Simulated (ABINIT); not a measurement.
Runs of ABINIT 10.8.3 (patched build) on NbC (Niobocarbide). Symmetry: Fm-3m, No. 225, cubic system. The conventional cell has a = 4.469 Å, b = 4.469 Å, c = 4.469 Å, α = 90.00°, β = 90.00°, γ = 90.00°. Nb (site symmetry m-3m) is surrounded by 6 C at 2.23 Å. C (site symmetry m-3m) is surrounded by 6 Nb at 2.23 Å. 

```tsv
task	level	potentials or basis	spin	k mesh	cutoff (eV)	fine-grid cutoff	gap on the mesh (eV)	pressure (GPa)
band structure	rPW86PBE	JTH PAW PBE v2.0	SOC, no magnetisation	10 × 10 × 10	517	1034.03 eV	none	(a)
single point	LDA	JTH PAW LDA v2.0	off	13 × 13 × 13	544	1088.46 eV	none	-9.6
band structure	PBEsol	JTH PAW PBE v2.0	SOC, no magnetisation	10 × 10 × 10	517	1034.03 eV	none	-4.5
band structure	WC	JTH PAW PBE v2.0	off	10 × 10 × 10	517	1034.03 eV	none	-3.2
```

Alike in all rows: cell as given; smearing fermi-dirac 0.05 eV.

**Question.** Estimate the missing entries.

**Answer.** (a) 12.7.

Caveats: the PAW data sets were made with another functional, which shifts forces and pressure a little (some runs).

A k mesh can miss the band edges, and rows without SOC leave out spin-orbit coupling on Nb.

A gap of «none» marks a metal or a gap under the smearing width.

Wall-clock times with 2 atoms in the input: LDA single point, 25 s; WC band structure, 34 s; rPW86PBE band structure with spin-orbit coupling, 1.7 min; PBEsol band structure with spin-orbit coupling, 2.1 min. They ran on one thread of Arm Neoverse V1 or Arm Neoverse V2. Each time covers all that its run computed. The hosts were shared, so the times are rough.
